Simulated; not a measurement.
Runs of the program on CrPdO2. The structure is trigonal, space group R-3m (No. 166). Conventional cell: a = 2.944 Å, b = 2.944 Å, c = 18.058 Å, α = 90.00°, β = 90.00°, γ = 120.00°. Around Pd (site symmetry -3m) lie 2 O at 2.01 Å. Cr (site symmetry -3m) is surrounded by 6 O at 1.97 Å. Around O (site symmetry 3m) lie 3 Cr at 1.97 Å and 1 Pd at 2.01 Å. The cell is a database's computed one.

```tsv
level	gap on the mesh (eV)	pressure (GPa)	moment (μB)	relaxed volume (Å³/atom)
RPBE+D3(BJ)	-	0.0	2.80	10.55
PBEsol+D4	none	0.0	2.79	(a)
revPBE+D3(BJ)	-	0.0	2.81	11.25
RPBE+D4	-	0.0	2.81	11.25
PBEsol+D3(BJ)	none	0.0	2.77	(b)
```

Alike in all rows: task relaxation of cell and atoms; potentials or basis built-in PAW; spin collinear, ferromagnetic start; cell relaxed; k mesh 10 × 10 × 10; cutoff (eV) 420; smearing fermi-dirac 0.05 eV.

**Question.** Fill in the values left out.

**Answer.** (a) 11.10; (b) 10.82.

Caveats: the plane-wave basis is chosen anew once the cell has moved, so the energies of steps on either side of that aren't comparable; a cell with one magnetic atom can't hold antiferromagnetic order, which such compounds often take; the PAW data sets come from PBE, with cores solved anew for the run's functional, which leaves a small shift of forces and pressure; semilocal functionals often make such compounds metallic where correlation or magnetic order opens a gap, which also shifts bond lengths (some runs); pairwise dispersion overbinds metals, which lowers pressure and volume (some runs).

A k mesh can miss the band edges, and the runs leave out spin-orbit coupling on Pd.

A gap of «none» marks a metal or a gap under the smearing width.

Runs at the PBE level aren't shown here.

Wall times with 4 atoms in the input: PBEsol+D3(BJ) cell relaxation, 20 s; revPBE+D3(BJ) cell relaxation, 50 s; RPBE+D3(BJ) cell relaxation, 55 s; PBEsol+D4 cell relaxation, 71 s; RPBE+D4 cell relaxation, 2.4 min. They ran on 2 threads of AMD EPYC 9R45 (Zen 5) or Intel Xeon Platinum 8375C (Ice Lake). Launch command: `dft run input.yaml --threads 2 --pin off --max-ram 5632MiB --backend cpu --events-out ev --progress --plain --runs-dir out`. This isn't a like-for-like benchmark. The hosts were shared, so the times are rough. The program was a development build.
